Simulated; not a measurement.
**NiHg: a hydrostatic pressure series**

An exercise on one series of results from a longer session: the logs are not shown, and one member is left open.

Program: an electronic-structure code. Level of theory: DFT PBEsol, scalar-relativistic, plane waves, PAW. These are calculated values, not measurements.

## Starting point

It takes space group P4/mmm (No. 123, tetragonal). Conventional cell: a = 2.985 Å, b = 2.985 Å, c = 3.140 Å, α = 90.00°, β = 90.00°, γ = 90.00°. Ni (site symmetry 4/mmm) is surrounded by 8 Hg at 2.63 Å and 4 Ni at 2.98 to 2.99 Å. Hg (site symmetry 4/mmm) has 8 Ni at 2.63 Å and 4 Hg at 2.98 Å as nearest neighbours.

As a file:

```cif
data_structure
_symmetry_space_group_name_H-M 'P 1'
_symmetry_Int_Tables_number 1
_cell_length_a 2.9850
_cell_length_b 2.9850
_cell_length_c 3.1400
_cell_angle_alpha 90.000
_cell_angle_beta 90.000
_cell_angle_gamma 90.000
_cell_volume 27.98
loop_
_atom_site_label
_atom_site_type_symbol
_atom_site_fract_x
_atom_site_fract_y
_atom_site_fract_z
_atom_site_occupancy
Ni1 Ni 0.50000 0.50000 0.50000 1
Hg1 Hg 0.00000 0.00000 0.00000 1
```

The structure comes from the Crystallography Open Database.

The first run:

(A quick probe on a coarse mesh, which set the mesh and smearing, is not shown.)

input.yaml

```yaml
crystal:
  lattice:
    - [2.985, 0.0, 0.0]
    - [0.0, 2.985, 0.0]
    - [0.0, 0.0, 3.14]
  atoms:
    - { symbol: Ni, position: [0.5, 0.5, 0.5] }
    - { symbol: Hg, position: [0.0, 0.0, 0.0] }
basis:
  ecutwfc: 420
kpoints:
  mp_grid: { grid: [6, 6, 6] }
hamiltonian:
  xc: pbesol
scf:
  occupations: { method: gaussian, width: 0.1 }
output:
  forces: true
  stress: true
  eigenvalues: true
relax:
  adjacent_minimum: "off"
  f_tol: 0.05
  max_steps: 80
  cell: { stress_tol: 0.5 }
```

On the command line:

```
$ dft run input.yaml --threads 1 --pin off --max-ram 1331MiB --backend cpu --events-out ev --progress --plain --runs-dir out
```

Steps of the session up to this table: Rough relaxation on the coarse mesh; The relaxation; Target pressure -1 GPa; 1 GPa; Relaxing at 4 GPa; 12 GPa; 25 GPa; Relaxing at 50 GPa; 90 GPa.

One table of the session follows, with a row left open; its other results are not shown here.

Lengths are those of the vectors of the cell that was run:

| P (GPa) | V (Å³/atom) | a (Å) | b (Å) | c (Å) | ΔH (eV/atom) |
| --- | --- | --- | --- | --- | --- |
| -1 | 14.84 | 3.095 | 3.095 | 3.097 | -0.092 |
| 0 | 14.74 | 3.088 | 3.088 | 3.090 | 0.000 |
| 1 | 14.64 | 3.082 | 3.082 | 3.083 | 0.092 |
| 4 | ? | ? | ? | ? | ? |
| 12 | 13.79 | 3.021 | 3.021 | 3.022 | 1.065 |
| 25 | 13.07 | 2.967 | 2.967 | 2.968 | 2.153 |
| 50 | 12.10 | 2.893 | 2.893 | 2.893 | 4.111 |
| 90 | 11.10 | 2.811 | 2.811 | 2.811 | 6.999 |

Estimate the missing values for P (GPa) = 4.

Worked estimate for «V (Å³/atom)». A straight line through the neighbours (1, 14.64) and (12, 13.79) gives 14.64 + (13.79 − 14.64) × (4 − 1) / (12 − 1) = 14.41; a parabola fitted to 4 rows on both sides gives 14.39.

The run gave: V (Å³/atom): 14.38; a (Å): 3.063; b (Å): 3.063; c (Å): 3.065; ΔH (eV/atom): 0.363. In «V (Å³/atom)» the line misses by +0.03 and the parabola by +0.01.

ΔH is E + PV over the energy at zero pressure; a, b and c are the vectors of the computed cell. 

Limits of these values: Spin polarisation is off in the runs that give these values; a magnetic solution could lie lower. Warnings in the runs' records: seeded moment not kept.

Cost: 10 timed runs behind this (inputs of 2 atoms) took 5.8 to 40 s of wall time each (median 31 s), on one thread (processor not recorded). Of these: PBEsol single point, 5.8 s; PBEsol cell relaxation (2 runs), 9.8 to 40 s each. Each time covers all that its run computed. The program was a development build.
